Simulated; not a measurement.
Elastic constants of BeTe (F-43m), step by step

```
CELL_PARAMETERS angstrom
0.00000 2.82841 2.82841
2.82841 0.00000 2.82841
2.82841 2.82841 0.00000
ATOMIC_POSITIONS crystal
Be 0.00000 0.00000 0.00000
Te 0.75000 0.75000 0.75000
```

Level of theory, where no other is named: r²SCAN, all-electron LAPW, scalar-relativistic. k mesh 8×8×8, strains of ±0.003, fixed occupations, basis error target 0.5 meV/atom. The cell was relaxed by PAW under this functional, which moved its volume by +6 % from the database entry's.

The cell is cubic and carries a residual pressure of 0.04 GPa at this level. Each strain component that symmetry leaves independent is applied at ±0.003, the ions relax wherever a strain frees them, and the stress (tension positive, GPa) is read. Shears are engineering strains, γ = 2ε.

```json
{"strain": "xx", "size": "-0.003", "σxx": "-0.3419", "σyy": "-0.1526", "σzz": "-0.1526", "σyz": "0.0000", "σxz": "0.0000", "σxy": "0.0000"}
{"strain": "xx", "size": "+0.003", "σxx": "0.2673", "σyy": "0.0775", "σzz": "0.0775", "σyz": "0.0000", "σxz": "0.0000", "σxy": "0.0000"}
{"strain": "yz", "size": "-0.003", "σxx": "-0.0362", "σyy": "-0.0368", "σzz": "-0.0368", "σyz": "-0.1573", "σxz": "0.0000", "σxy": "0.0000"}
{"strain": "yz", "size": "+0.003", "σxx": "-0.0362", "σyy": "-0.0368", "σzz": "-0.0368", "σyz": "0.1573", "σxz": "0.0000", "σxy": "0.0000"}
```

A central difference gives one constant, for example C11 ≈ (0.2673 − (-0.3419))/(0.006) = 101.5 GPa; the program then imposes the crystal's symmetry on the whole matrix.

**Question.** What are the independent elastic constants?

**Answer.** C11 = 101.5, C12 = 38.4, C44 = 52.4 GPa.

**Question.** Do they meet the Born conditions?

**Answer.** C11 − C12 = 63.2, C11 + 2C12 = 178.2 and C44 = 52.4 GPa must all be positive, so the crystal is elastically stable; that says nothing yet of its phonons.

**Question.** What moduli does a random aggregate of grains have?

**Answer.** B = (C11 + 2C12)/3 = 59.4 GPa. G_V = (C11 − C12 + 3C44)/5 = 44.1 and G_R = 5(C11 − C12)C44/(4C44 + 3(C11 − C12)) = 41.5, so G_H = 42.8 GPa. Then E = 9BG/(3B + G) = 103.5 GPa, ν = (3B − 2G)/(6B + 2G) = 0.210 and B/G = 1.39, on the brittle side of Pugh's 1.75 (a rule of thumb, made for metals; it doesn't predict ductility here).

**Question.** With the density of 5.013 g/cm³, how fast does sound travel, and what Debye temperature follows?

**Answer.** 

| direction | slow (m/s) | middle (m/s) | fast (m/s) |
| --- | --- | --- | --- |
| [100] | 3235 | 3235 | 4500 |
| [110] | 2510 | 3235 | 4941 |
| [111] | 2773 | 2773 | 5080 |

The mean of v⁻³ over directions and branches gives v_m = 3211 m/s and θ_D = (ħ/k_B) v_m (6π²n)^(1/3) = 338 K, n being atoms per volume. Young's modulus spans 80 to 122 GPa over directions, and the universal anisotropy index is 0.32.

**Question.** How far do the constants move if PAW replaces LAPW in the same cell?

**Answer.** 

```json
{"constant": "C11", "LAPW (GPa)": "101.5", "PAW (GPa)": "101.4", "difference": "-0.1"}
{"constant": "C12", "LAPW (GPa)": "38.4", "PAW (GPa)": "38.3", "difference": "-0.1"}
{"constant": "C44", "LAPW (GPa)": "52.4", "PAW (GPa)": "52.3", "difference": "-0.1"}
```

**Question.** What happens at 5 GPa (cell relaxed there)?

**Answer.** The volume falls to 0.9301 of its value, and C11 = 122.8, C12 = 55.9, C44 = 59.4 GPa (slopes of the stress), in this structure whether or not another phase takes over.

Known limits: constants at zero field, no piezoelectric stiffening; the frozen-core PAW files of the compared runs were fitted under PBE, their cores solved anew for this functional.

Cost: 3 timed runs behind this (r2SCAN elastic-constant; inputs of 2 atoms) took 2.4 to 6.3 min of wall time each, on one thread of Arm Neoverse N1. Launch command: `dft run input.yaml --threads 1 --pin off --max-ram 2560MiB --backend cpu --events-out ev --progress --plain --runs-dir out`. The hosts were shared, so the times are rough. The program was a development build.
